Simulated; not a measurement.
Runs of the program on BW2. Symmetry: I4/mcm, No. 140, tetragonal system. The conventional cell has a = 5.568 Å, b = 5.568 Å, c = 4.744 Å, α = 90.00°, β = 90.00°, γ = 90.00°. W (site symmetry m2m) is surrounded by 4 B at 2.38 Å and 3 W at 2.66 to 2.69 Å. Around B (site symmetry 422) lie 2 B at 2.37 Å and 8 W at 2.38 Å.

```csv
level,cutoff (eV),gap on the mesh (eV),pressure (GPa),largest force (eV/Å)
PBE,420,none,(c),0.15
r2SCAN,500,none,0.2,0.14
revPBE,420,none,(d),0.16
RPBE,420,none,8.8,0.16
BLYP,420,none,15.4,0.09
LDA,420,none,(b),0.12
PBEsol,420,none,(a),0.16
```

Alike in all rows: task band structure; potentials or basis built-in PAW; no spin polarisation; cell as given; k mesh 5 × 5 × 5; smearing fermi-dirac 0.05 eV.

**Question.** Fill in the values left out.

**Answer.** (a) -3.4; (b) -9.2; (c) 4.8; (d) 7.7.

Caveats: spin-orbit coupling is left out, which moves the levels of the heavy elements; the PAW data sets come from PBE, with cores solved anew for the run's functional, which leaves a small shift of forces and pressure (some runs).

A k mesh can miss the band edges, and the runs leave out spin-orbit coupling on W.

A gap of «none» marks a metal or a gap under the smearing width.

Timing: 7 timed runs behind this (inputs of 6 atoms) took 11 to 25 s of wall time each (median 12 s), on 2 threads of Arm Neoverse N1. Of these: PBE band structure, 11 s; RPBE band structure, 12 s; LDA band structure, 19 s; r2SCAN band structure, 25 s. This isn't a like-for-like benchmark. The hosts were shared, so the times are rough. The program was a development build.
